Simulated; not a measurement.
Crystal: CoH.

```
Co H
1.0
     0.00000    1.84296    1.84296
     1.84296    0.00000    1.84296
     1.84296    1.84296    0.00000
Co H
1 1
Direct
  0.00000 0.00000 0.00000
  0.50000 0.50000 0.50000
```

The cell comes from a database or a generator and needn't be the stable form of this composition.

Base run:

```yaml
Program: an electronic-structure code
Functional: PBE
Potentials_or_basis: built-in PAW
Cutoff: "420 eV (not typed: the program's choice for these potentials)"
k_mesh: 10 × 10 × 10
Occupations: fermi-dirac, width 0.05 eV
Spin: collinear spin, ferromagnetic start
Starting_moments: "[1.0, 0.0] μB"
Fixed_moment: 1 μB
```

Its results: pressure 1.2 GPa; site moments Co +1.00; H -0.02 μB.

Question: The run is repeated on the same cell with these changes: fixed moment from 1 μB to 2.5 μB; moments at the start from [1.0, 0.0] to [2.5, 0.0]. What comes out?

Answer: Pressure 37.9 GPa; site moments Co +2.15; H +0.08 μB.

Caveats: the total moment is fixed, so each spin has its own Fermi level; the thresholds are loose for stress; the pressure on the cell as given is tens of GPa (some runs).

Run times: of two timed runs behind this (PBE single point; inputs of 2 atoms), the shorter took 0.69 s of wall time and the longer 0.73 s, on 2 threads of Arm Neoverse V2. The hosts were shared, so the times are rough. The program was a development build.
